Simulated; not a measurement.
Method: DFT PBE, scalar-relativistic, plane waves, PAW. All cells share a 420 eV cutoff and Γ-centred k meshes spaced at most about 0.3 Å⁻¹ (about 0.25 or finer for metals, 2π included). No spin polarisation.

All energies are static (0 K, no zero-point motion).

Compare these two cells of Zr2AlC, each relaxed at this level.

1.

```yaml
crystal:
  lattice:
    - [2.94470, 0.00000, 0.00000]
    - [0.00000, 3.16883, 0.00000]
    - [0.00000, 0.00000, 8.26347]
  atoms:
    - { symbol: Zr, position: [0.00000, 0.50000, 0.81133] }
    - { symbol: Zr, position: [0.00000, 0.50000, 0.18867] }
    - { symbol: Al, position: [0.00000, 0.00000, 0.50000] }
    - { symbol: C, position: [0.00000, 0.00000, 0.00000] }
```

2.

```yaml
crystal:
  lattice:
    - [-3.35309, 3.35309, 3.19055]
    - [3.35309, -3.35309, 3.19055]
    - [3.35309, 3.35309, -3.19055]
  atoms:
    - { symbol: Zr, position: [0.37500, 0.44469, 0.56969] }
    - { symbol: Zr, position: [0.55531, 0.12500, 0.93031] }
    - { symbol: Zr, position: [0.87500, 0.80531, 0.43031] }
    - { symbol: Zr, position: [0.19469, 0.62500, 0.06969] }
    - { symbol: Al, position: [0.00000, 0.00000, 0.00000] }
    - { symbol: Al, position: [0.75000, 0.25000, 0.50000] }
    - { symbol: C, position: [0.50000, 0.50000, 0.00000] }
    - { symbol: C, position: [0.25000, 0.75000, 0.50000] }
```

Question: Which form is favoured at zero pressure, and by what margin per atom?

Answer: Cell 2 is lower, by 0.35 eV/atom. Cell 1 has space group Pmmm (No. 47), 19.3 Å³/atom and no gap on its mesh; cell 2 has space group I-42d (No. 122), 17.9 Å³/atom and no gap. The denser one is the lower, and pressure would at first widen the difference. In cell 1, Zr has 2 C at 2.22 Å, 5 Zr at 2.94–3.17 Å and 2 Al at 3.02 Å; Al has 2 Al at 2.94 Å, 4 Zr at 3.02 Å and 2 Al at 3.17 Å; around C lie 4 Zr at 2.22 Å. In cell 2, Zr is surrounded by 2 C at 2.22 Å, 2 Al at 2.84 Å, 2 Al at 3.16 Å and 6 Zr at 3.32–3.33 Å; Al is surrounded by 4 Zr at 2.84 Å, 4 Zr at 3.16 Å and 2 C at 3.19 Å; C is surrounded by 4 Zr at 2.22 Å and 2 Al at 3.19 Å. Both come from invented guesses. The lowest form computed isn't among them: it has the MAX phase (211) type, space group P6_3/mmc (No. 194), 17.4 Å³/atom, is reached from a Materials Project cell and lies 0.60 eV/atom below the best shown.

Cells relaxed within their symmetry can be saddle points. Some types were kept out of the candidates beforehand, so the set may lack a known form.
